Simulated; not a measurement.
CF₂ on several surfaces: where does it stick?

Plane-wave DFT, PBE+D3(BJ), scalar-relativistic PAW potentials, cutoff 420 eV, no spin-orbit coupling; no spin polarisation. One CF₂ on the relaxed slab of each surface, relaxed from 2 starts; the lowest end is kept. E_ads counts from the clean slab and the free molecule, negative is bound, no zero-point or thermal terms.

| surface | area per molecule (Å²) | slab thickness (Å) |
| --- | --- | --- |
| Si (Fd-3m)(111), top plane Si closed with Cl | 51 | 3.9 |
| ZnO (P6_3mc)(100), top plane ZnO | 34 | 6.6 |
| Ta (Im-3m)(110), top plane Ta | 31 | 4.6 |
| CoSi₂ (Fm-3m)(111), top plane Si | 49 | 4.6 |
| Si₃N₄ (P6_3/m)(100), top plane Si closed with OH | 44 | 5.4 |

Problem. Order the surfaces by binding, and say what becomes of the molecule.

Solution.
```csv
surface,E_ads (eV),ends as,lowest atom over the slab (Å)
"Ta (Im-3m)(110), top plane Ta",-5.46,CF + F,1.12
"ZnO (P6_3mc)(100), top plane ZnO",-2.25,one piece,0.97
"CoSi₂ (Fm-3m)(111), top plane Si",-1.99,one piece,1.23
"Si₃N₄ (P6_3/m)(100), top plane Si closed with OH",-0.38,one piece,0.34
"Si (Fd-3m)(111), top plane Si closed with Cl",-0.11,one piece,2.97
```

Problem. What does that mean for selective growth or etching at 500 K?

Solution. Where it stays in one piece the residence time is τ = 10⁻¹³ s × exp(−E_ads/k_BT): ZnO (P6_3mc)(100), top plane ZnO 10^10 s, CoSi₂ (Fm-3m)(111), top plane Si 10^7 s, Si₃N₄ (P6_3/m)(100), top plane Si closed with OH 10^-9 s, Si (Fd-3m)(111), top plane Si closed with Cl 10^-12 s. Times of over a second mean that it doesn't desorb within a process step: it stays, reacts or is displaced. Where it came apart without a barrier in the relaxation, the energy is that of a reaction, and the way back is recombination. The spread of 5.35 eV between the strongest and the weakest surface is 124 k_BT, which favours Ta (Im-3m)(110), top plane Ta. Selectivity in a process also hangs on barriers, coverage, defects and the groups that really cover the surface; few starts were tried, so lower ends can exist.

Spin-orbit coupling, left out, matters for the members with heavy elements. Spin was left out for CoSi₂ (Fm-3m)(111), top plane Si, where a magnetic state may lie lower. Slabs are thin, meshes coarse (errors of a tenth or two of an eV), and their faces ideal or simply closed, not reconstructed as in a reactor.

Cost: about 280 core-minutes for the runs cited, on Arm Neoverse V1, Intel Xeon 6975P-C (Granite Rapids), Intel Xeon Platinum 8259CL (Skylake/Cascade Lake) (shared hosts).